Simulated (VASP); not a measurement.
The system is GaAs.

```xyz
4
Lattice="3.9936 0.0000 0.0000 -1.9968 3.4586 0.0000 0.0000 0.0000 6.5861" Properties=species:S:1:pos:R:3 pbc="T T T"
As    1.9968    1.1529    5.7564
As    0.0000    2.3057    2.4633
Ga    1.9968    1.1529    3.2929
Ga    0.0000    2.3057    6.5860
```

Measurements of this composition are mostly on another form, of space group No. 216.

* Program: VASP 6.6.1
* Task: relaxation of cell and atoms
* Functional: vdW-DF2
* Potentials or basis: VASP PAW PBE potentials, release 64 (As, Ga_d)
* Cutoff: 600 eV
* k mesh: 8 × 8 × 4
* Occupations: fermi-dirac, width 0.05 eV
* Spin: no spin polarisation

At the start: pressure 8.4 GPa; volume 22.74 Å³/atom.

Question: How do energy, volume and symmetry change on relaxing?

Answer: Over 6 steps the energy falls by 75.9 meV/atom and the volume is 26.03 Å³/atom (+14.5 %); space group P6_3mc (No. 186, to 0.05 Å).

Step by step:
```
step  energy change (eV)  largest force (eV/Å)  pressure (GPa)  volume (Å³)
   1              0.0000                0.0451            8.44        90.97
   2             -0.2866                0.0220           -1.39       107.67
   3             -0.3036                0.0089            0.01       103.98
   4             -0.3036                0.0108           -0.07       104.25
   5             -0.3037                0.0023            0.12       104.10
   6             -0.3037                0.0022           -0.05       104.13
```

Final structure:
```xyz
4
Lattice="4.1748 0.0000 0.0000 -2.0874 3.6154 0.0000 0.0000 0.0000 6.8986" Properties=species:S:1:pos:R:3 pbc="T T T"
As    2.0874    1.2051    6.0281
As    0.0000    2.4103    2.5788
Ga    2.0874    1.2051    3.4506
Ga    0.0000    2.4103    0.0013
```

Caveat: the PAW data sets were made with another functional, which shifts forces and pressure a little.

Cost: the vdW-DF2 cell relaxation behind this (4 atoms in its input) took 7.2 min of wall time on one MPI rank of Intel Xeon Platinum 8559C (Emerald Rapids). Launch command: `mpirun -np 1 vasp_std > vasp.out`. The host was shared with other jobs, which can slow a run.
